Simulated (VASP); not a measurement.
Input of a VASP 6.6.1 run:

Contents of INCAR:

```
PREC     = Accurate       # precision mode
ENCUT    = 450            # plane-wave cutoff, eV
EDIFF    = 1E-6           # SCF threshold, eV
ISMEAR   = 0              # smearing method
SIGMA    = 0.05           # smearing width, eV
LREAL    = F              # projectors in reciprocal space
LASPH    = T              # aspherical terms in the spheres
NELM     = 150            # most SCF steps
ALGO     = Normal         # electronic algorithm
ISIF     = 2              # what is computed and relaxed
LWAVE    = F              # write WAVECAR
LCHARG   = F              # write CHGCAR
ISPIN    = 2              # spin polarisation
MAGMOM   = 2 2 0 0 0 0    # initial moments
LORBIT   = 11             # projections on sites
NUPDOWN  = 4              # fixed moment
LMAXMIX  = 4              # l up to which the mixer works
LDAU     = T              # DFT+U
LDAUTYPE = 2            
LDAUL    = 2 -1           # shell
LDAUU    = 2.5 0          # U, eV
LDAUJ    = 0 0          
LDAUPRINT= 1            
GGA      = PS             # functional
NBANDS   = 35             # bands
```

Contents of KPOINTS:

```
regular mesh
0
Gamma
  7 7 4
```

The input POSCAR:

```
Te2Pd
1.0
    4.0279999100      0.0000000000      0.0000000000
   -2.0139999500      3.4883502500      5.1180000600
    0.0000000000      0.0000000000     10.2360001200
Pd Te
2 4
Direct
    0.0000000000      0.0000000000      0.0000000000
    0.0000000000      0.0000000000      0.5000000000
    0.3333333333      0.6666666667      0.7916666667
    0.6666666667      0.3333333333      0.2083333334
    0.3333333333      0.6666666667      0.2916666666
    0.6666666667      0.3333333333      0.7083333334
```

Potentials or basis: VASP PAW PBE potentials, release 64 (Pd, Te).

The run is started by

```bash
$ cat potpaw_PBE.64/Pd/POTCAR potpaw_PBE.64/Te/POTCAR > POTCAR
$ mpirun -np 1 vasp_std > vasp.out
```

Estimate the largest force.

0.985 eV/Å.

Estimate the pressure.

5.1 GPa.

Eigenvalues of the final occupation matrices:
```tsv
site	spin	trace	eigenvalues
site 1 d	1	4.65	0.92 0.92 0.93 0.93 0.94
site 1 d	2	4.23	0.75 0.75 0.91 0.91 0.91
site 2 d	1	4.65	0.92 0.92 0.93 0.93 0.94
site 2 d	2	4.23	0.75 0.75 0.91 0.91 0.91
```

Caveat: the PAW data sets were made with another functional, which shifts forces and pressure a little; the total moment is fixed, so each spin has its own Fermi level; the U is typed as a test and isn't derived for this compound. The state reached can hang on the start; a lower one may exist.

The PBEsol+U single point behind this (6 atoms in its input) took 15 min of wall time on one MPI rank of Intel Xeon Platinum 8259CL (Skylake/Cascade Lake). The host was shared, so the time is rough.
